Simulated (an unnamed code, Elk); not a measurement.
## Volume dependence in BeSe by APW+lo

```
Be Se
1.0
     0.00000    2.53500    2.53500
     2.53500    0.00000    2.53500
     2.53500    2.53500    0.00000
Be Se
1 1
Direct
  0.00000 0.00000 0.00000
  0.75000 0.75000 0.75000
```

Atom numbers follow the list: Be1, Se2.

The cell comes from COD entry 9008837, which wasn't checked; take it as a given geometry. It differs from other determinations.

Method: Elk 11.2.3 with local patches, DFT, PBE, all-electron APW+lo, Dirac cores, scalar-relativistic bands.

Settings: a Γ-centred 8×8×8 k mesh, Fermi–Dirac smearing of 0.0136 eV, R·Kmax = 8 on the mean sphere radius, lmax = 10, no spin polarisation; the unnamed code's LAPW agrees with Elk's plain run of this crystal within 0.15 eV in the gap (where the two part, Elk's levels and gaps are left out).

Sphere radii are held at Be 1.63, Se 2.17 bohr in all runs.

```json
{"run": "V/V(cell) = 0.94", "gap on the k mesh (eV)": "2.38", "sphere charge Be1 (e)": "2.639", "sphere charge Se2 (e)": "32.014"}
{"run": "V/V(cell) = 0.9405", "gap on the k mesh (eV)": "2.38", "sphere charge Be1 (e)": "2.639", "sphere charge Se2 (e)": "32.014"}
{"run": "V/V(cell) = 0.96", "gap on the k mesh (eV)": "2.44", "sphere charge Be1 (e)": "2.623", "sphere charge Se2 (e)": "31.998"}
{"run": "V/V(cell) = 0.97", "gap on the k mesh (eV)": "2.46", "sphere charge Be1 (e)": "2.616", "sphere charge Se2 (e)": "31.991"}
{"run": "V/V(cell) = 0.98", "gap on the k mesh (eV)": "2.49", "sphere charge Be1 (e)": "2.608", "sphere charge Se2 (e)": "31.983"}
{"run": "V/V(cell) = 0.99", "gap on the k mesh (eV)": "2.51", "sphere charge Be1 (e)": "2.601", "sphere charge Se2 (e)": "31.976"}
{"run": "V/V(cell) = 1", "gap on the k mesh (eV)": "2.54", "sphere charge Be1 (e)": "2.594", "sphere charge Se2 (e)": "31.969"}
{"run": "V/V(cell) = 1.01", "gap on the k mesh (eV)": "2.56", "sphere charge Be1 (e)": "2.587", "sphere charge Se2 (e)": "31.962"}
{"run": "V/V(cell) = 1.02", "gap on the k mesh (eV)": "2.58", "sphere charge Be1 (e)": "2.580", "sphere charge Se2 (e)": "31.956"}
{"run": "V/V(cell) = 1.03", "gap on the k mesh (eV)": "2.60", "sphere charge Be1 (e)": "2.574", "sphere charge Se2 (e)": "31.949"}
{"run": "V/V(cell) = 1.04", "gap on the k mesh (eV)": "2.62", "sphere charge Be1 (e)": "2.568", "sphere charge Se2 (e)": "31.943"}
{"run": "V/V(cell) = 1.06", "gap on the k mesh (eV)": "2.66", "sphere charge Be1 (e)": "2.555", "sphere charge Se2 (e)": "31.931"}
```

Wall times with 2 atoms in the input: unnamed code, 12 s, on one thread. The times give a sense of scale. Some hosts were shared with other jobs. The unnamed code was a development build.
